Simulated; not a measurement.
A plane-wave DFT run (scalar-relativistic PAW potentials unless the input names others): input and command.

```yaml
crystal:
  lattice:
    - [1.2534231687, 0.7236642039, 10.161829674]
    - [-1.2534231687, 0.7236642039, 10.161829674]
    - [0.0, -1.4473284077, 10.161829674]
  atoms:
    - { symbol: C, position: [0.0248215789, 0.0248215789, 0.0248215789] }
    - { symbol: C, position: [0.9751784211, 0.9751784211, 0.9751784211] }
    - { symbol: C, position: [0.1086886328, 0.1086886328, 0.1086886328] }
    - { symbol: C, position: [0.8913113672, 0.8913113672, 0.8913113672] }
    - { symbol: C, position: [0.158365367, 0.158365367, 0.158365367] }
    - { symbol: C, position: [0.841634633, 0.841634633, 0.841634633] }
    - { symbol: C, position: [0.374863656, 0.374863656, 0.374863656] }
    - { symbol: C, position: [0.625136344, 0.625136344, 0.625136344] }
    - { symbol: C, position: [0.4253184939, 0.4253184939, 0.4253184939] }
    - { symbol: C, position: [0.5746815061, 0.5746815061, 0.5746815061] }
basis:
  ecutwfc: 420
kpoints:
  mp_grid: { grid: [12, 12, 12] }
hamiltonian:
  xc: pbesol
scf:
  max_iter: 60
output:
  forces: true
  eigenvalues: true
  stress: true
```

```bash
dft run input.yaml --threads 2 --pin off --max-ram 5120MiB --backend cpu --events-out ev --progress --plain --runs-dir out
```

Problem. Will this input run?

Solution. The program refuses it, because of no occupation method (scf.occupations: {"method": "gaussian", "width": 0.05} → not typed). With the sound run's settings it is accepted.

Abridged log:
```
Error: YAML parse error: `scf.occupations.method` is required: fixed only where the cell keeps a band gap throughout the run, explicit beside scf.occupations.values (under evaluate: without them), else a smearing such as fermi_dirac (scf.occupations.width is optional; its entry in the input reference gives the default)
```